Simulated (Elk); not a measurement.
Files that Elk wrote for CuI, in atomic units. Level of theory: DFT, PBE, all-electron APW+lo, Dirac cores, scalar-relativistic bands in Elk 11.2.3 with local patches.

```
CELL_PARAMETERS angstrom
2.20742 1.27445 6.83777
-2.20742 1.27445 6.83777
0.00000 -2.54890 6.83777
ATOMIC_POSITIONS crystal
Cu 0.12298 0.12298 0.12298
Cu 0.87701 0.87701 0.87701
I 0.00000 0.00000 0.00000
I 0.50000 0.50000 0.50000
```

Structure from Materials Project entry mp-23306 (possibly hypothetical), not relaxed further.

Numerical set-up: a Γ-centred 8×8×8 k mesh, Fermi–Dirac smearing of 0.0816 eV, R·Kmax = 8 on the mean sphere radius, lmax = 10, no spin polarisation; no run of a second program bears this one out, and levels, gaps and moments can depend on Elk's basis and start.

EFG.OUT

```
(electric field gradient tensor is in Cartesian coordinates)
Species :    1 (Cu), atom :    1
 EFG tensor :
 -0.1529885433      0.6349590519E-16 -0.2128432829E-15
  0.6349590519E-16 -0.1529885433     -0.7351076777E-13
 -0.2128432829E-15 -0.7351076777E-13  0.3059770866    
 trace :  -0.6661338148E-15
 eigenvalues :
 -0.1529885433     -0.1529885433      0.3059770866    
Species :    1 (Cu), atom :    2
 EFG tensor :
 -0.1529885433      0.9040697634E-16 -0.2165844117E-15
  0.9040697634E-16 -0.1529885433     -0.7379510973E-13
 -0.2165844117E-15 -0.7379510973E-13  0.3059770866    
 trace :   0.1887379142E-14
 eigenvalues :
 -0.1529885433     -0.1529885433      0.3059770866    
Species :    2 (I), atom :    1
 EFG tensor :
   3.131963562     -0.2388277190E-16  0.1106021258E-14
 -0.2388277190E-16   3.131963562     -0.3935491472E-13
  0.1106021258E-14 -0.3935491472E-13  -6.263927125    
 trace :   0.6217248938E-13
 eigenvalues :
  -6.263927125       3.131963562       3.131963562    
Species :    2 (I), atom :    2
 EFG tensor :
  -2.661087574     -0.1750802348E-15 -0.1786661287E-15
 -0.1750802348E-15  -2.661087574     -0.2774909431E-12
 -0.1786661287E-15 -0.2774909431E-12   5.322175148    
 trace :  -0.7460698725E-13
 eigenvalues :
  -2.661087574      -2.661087574       5.322175148
```

LINENGY.OUT

```
Species : 1 (Cu), atom : 1
 APW functions :
  l = 0, energy derivative = 0 :   0.1500000000    
  l = 1, energy derivative = 0 :   0.1500000000    
  l = 2, energy derivative = 0 :   0.1500000000    
  l = 3, energy derivative = 0 :   0.1500000000    
  l = 4, energy derivative = 0 :   0.1500000000    
  l = 5, energy derivative = 0 :   0.1500000000    
  l = 6, energy derivative = 0 :   0.1500000000    
  l = 7, energy derivative = 0 :   0.1500000000    
  l = 8, energy derivative = 0 :   0.1500000000    
  l = 9, energy derivative = 0 :   0.1500000000    
  l = 10, energy derivative = 0 :   0.1500000000    
 local-orbital functions :
  l.o. = 1, l = 0, energy derivative = 0 :   0.1500000000    
  l.o. = 1, l = 0, energy derivative = 1 :   0.1500000000    
  l.o. = 2, l = 1, energy derivative = 0 :   0.1500000000    
  l.o. = 2, l = 1, energy derivative = 1 :   0.1500000000    
  l.o. = 3, l = 2, energy derivative = 0 :   0.1500000000    
  l.o. = 3, l = 2, energy derivative = 1 :   0.1500000000    
  l.o. = 4, l = 1, energy derivative = 0 :   0.1500000000    
  l.o. = 4, l = 1, energy derivative = 0 :   -2.408452879    
  l.o. = 5, l = 2, energy derivative = 0 :   0.1500000000    
  l.o. = 5, l = 2, energy derivative = 0 :   0.8784802828E-01
  l.o. = 6, l = 2, energy derivative = 0 :   0.1500000000    
  l.o. = 6, l = 2, energy derivative = 1 :   0.1500000000    
  l.o. = 6, l = 2, energy derivative = 2 :   0.1500000000    
Species : 1 (Cu), atom : 2
 APW functions :
  l = 0, energy derivative = 0 :   0.1500000000    
  l = 1, energy derivative = 0 :   0.1500000000    
  l = 2, energy derivative = 0 :   0.1500000000    
  l = 3, energy derivative = 0 :   0.1500000000    
  l = 4, energy derivative = 0 :   0.1500000000    
  l = 5, energy derivative = 0 :   0.1500000000    
  l = 6, energy derivative = 0 :   0.1500000000    
  l = 7, energy derivative = 0 :   0.1500000000    
  l = 8, energy derivative = 0 :   0.1500000000    
  l = 9, energy derivative = 0 :   0.1500000000    
  l = 10, energy derivative = 0 :   0.1500000000    
 local-orbital functions :
  l.o. = 1, l = 0, energy derivative = 0 :   0.1500000000    
  l.o. = 1, l = 0, energy derivative = 1 :   0.1500000000    
  l.o. = 2, l = 1, energy derivative = 0 :   0.1500000000    
  l.o. = 2, l = 1, energy derivative = 1 :   0.1500000000    
  l.o. = 3, l = 2, energy derivative = 0 :   0.1500000000    
  l.o. = 3, l = 2, energy derivative = 1 :   0.1500000000    
  l.o. = 4, l = 1, energy derivative = 0 :   0.1500000000    
  l.o. = 4, l = 1, energy derivative = 0 :   -2.408452879    
  l.o. = 5, l = 2, energy derivative = 0 :   0.1500000000    
  l.o. = 5, l = 2, energy derivative = 0 :   0.8784802828E-01
  l.o. = 6, l = 2, energy derivative = 0 :   0.1500000000    
  l.o. = 6, l = 2, energy derivative = 1 :   0.1500000000    
  l.o. = 6, l = 2, energy derivative = 2 :   0.1500000000    
Species : 2 (I), atom : 1
 APW functions :
  l = 0, energy derivative = 0 :   0.1500000000    
  l = 1, energy derivative = 0 :   0.1500000000    
  l = 2, energy derivative = 0 :   0.1500000000    
  l = 3, energy derivative = 0 :   0.1500000000    
  l = 4, energy derivative = 0 :   0.1500000000    
  l = 5, energy derivative = 0 :   0.1500000000    
  l = 6, energy derivative = 0 :   0.1500000000    
  l = 7, energy derivative = 0 :   0.1500000000    
  l = 8, energy derivative = 0 :   0.1500000000    
  l = 9, energy derivative = 0 :   0.1500000000    
  l = 10, energy derivative = 0 :   0.1500000000    
 local-orbital functions :
  l.o. = 1, l = 0, energy derivative = 0 :   0.1500000000    
  l.o. = 1, l = 0, energy derivative = 1 :   0.1500000000    
  l.o. = 2, l = 1, energy derivative = 0 :   0.1500000000    
  l.o. = 2, l = 1, energy derivative = 1 :   0.1500000000    
  l.o. = 3, l = 2, energy derivative = 0 :   0.1500000000    
  l.o. = 3, l = 2, energy derivative = 1 :   0.1500000000    
  l.o. = 4, l = 2, energy derivative = 0 :   0.1500000000    
  l.o. = 4, l = 2, energy derivative = 0 :   -1.481524346    
  l.o. = 5, l = 0, energy derivative = 0 :   0.1500000000    
  l.o. = 5, l = 0, energy derivative = 0 :   0.1704920610E-01
Species : 2 (I), atom : 2
 APW functions :
  l = 0, energy derivative = 0 :   0.1500000000    
  l = 1, energy derivative = 0 :   0.1500000000    
  l = 2, energy derivative = 0 :   0.1500000000    
  l = 3, energy derivative = 0 :   0.1500000000    
  l = 4, energy derivative = 0 :   0.1500000000    
  l = 5, energy derivative = 0 :   0.1500000000    
  l = 6, energy derivative = 0 :   0.1500000000    
  l = 7, energy derivative = 0 :   0.1500000000    
  l = 8, energy derivative = 0 :   0.1500000000    
  l = 9, energy derivative = 0 :   0.1500000000    
  l = 10, energy derivative = 0 :   0.1500000000    
 local-orbital functions :
  l.o. = 1, l = 0, energy derivative = 0 :   0.1500000000    
  l.o. = 1, l = 0, energy derivative = 1 :   0.1500000000    
  l.o. = 2, l = 1, energy derivative = 0 :   0.1500000000    
  l.o. = 2, l = 1, energy derivative = 1 :   0.1500000000    
  l.o. = 3, l = 2, energy derivative = 0 :   0.1500000000    
  l.o. = 3, l = 2, energy derivative = 1 :   0.1500000000    
  l.o. = 4, l = 2, energy derivative = 0 :   0.1500000000    
  l.o. = 4, l = 2, energy derivative = 0 :   -1.562309072    
  l.o. = 5, l = 0, energy derivative = 0 :   0.1500000000    
  l.o. = 5, l = 0, energy derivative = 0 :  -0.6138295113E-01
```

EVALCORE.OUT

```
Species :    1 (Cu), atom :    1
 n =  1, l =  0, k =  1 :   -324.9575692    
 n =  2, l =  0, k =  1 :   -38.79807031    
 n =  2, l =  1, k =  1 :   -33.95748216    
 n =  2, l =  1, k =  2 :   -33.20425932    
 n =  3, l =  0, k =  1 :   -3.973654546    
Species :    1 (Cu), atom :    2
 n =  1, l =  0, k =  1 :   -324.9575692    
 n =  2, l =  0, k =  1 :   -38.79807031    
 n =  2, l =  1, k =  1 :   -33.95748216    
 n =  2, l =  1, k =  2 :   -33.20425932    
 n =  3, l =  0, k =  1 :   -3.973654546    
Species :    2 (I), atom :    1
 n =  1, l =  0, k =  1 :   -1210.935573    
 n =  2, l =  0, k =  1 :   -186.7255493    
 n =  2, l =  1, k =  1 :   -175.1658064    
 n =  2, l =  1, k =  2 :   -164.1871917    
 n =  3, l =  0, k =  1 :   -37.39881628    
 n =  3, l =  1, k =  1 :   -32.62101651    
 n =  3, l =  1, k =  2 :   -30.55489107    
 n =  3, l =  2, k =  2 :   -22.14083745    
 n =  3, l =  2, k =  3 :   -21.70638325    
 n =  4, l =  0, k =  1 :   -6.266769220    
 n =  4, l =  1, k =  1 :   -4.599861640    
 n =  4, l =  1, k =  2 :   -4.197696029    
Species :    2 (I), atom :    2
 n =  1, l =  0, k =  1 :   -1211.018183    
 n =  2, l =  0, k =  1 :   -186.8070429    
 n =  2, l =  1, k =  1 :   -175.2474434    
 n =  2, l =  1, k =  2 :   -164.2687818    
 n =  3, l =  0, k =  1 :   -37.48010276    
 n =  3, l =  1, k =  1 :   -32.70231892    
 n =  3, l =  1, k =  2 :   -30.63618215    
 n =  3, l =  2, k =  2 :   -22.22209499    
 n =  3, l =  2, k =  3 :   -21.78763829    
 n =  4, l =  0, k =  1 :   -6.347784906    
 n =  4, l =  1, k =  1 :   -4.680866162    
 n =  4, l =  1, k =  2 :   -4.278689769
```

(1) Convert the first atom's largest eigenvalue in EFG.OUT to Vzz in SI units.

(2) The reference level, the Fermi level, lies at 0.14447 Ha. How far below it, in eV, is the 2p1/2 level of the first atom?

Answers

(1) Elk prints second derivatives of an electron's potential energy, so Vzz = −(0.3060) × 9.7174×10²¹ V/m² = -2.97×10²¹ V/m².

(2) 927.96 eV.

The Elk run behind this (4 atoms in its input) needed 5 min of wall time on one thread of Intel Xeon 6975P-C (Granite Rapids). Command: `OMP_NUM_THREADS=1 elk`. The host was shared, so the time is rough.
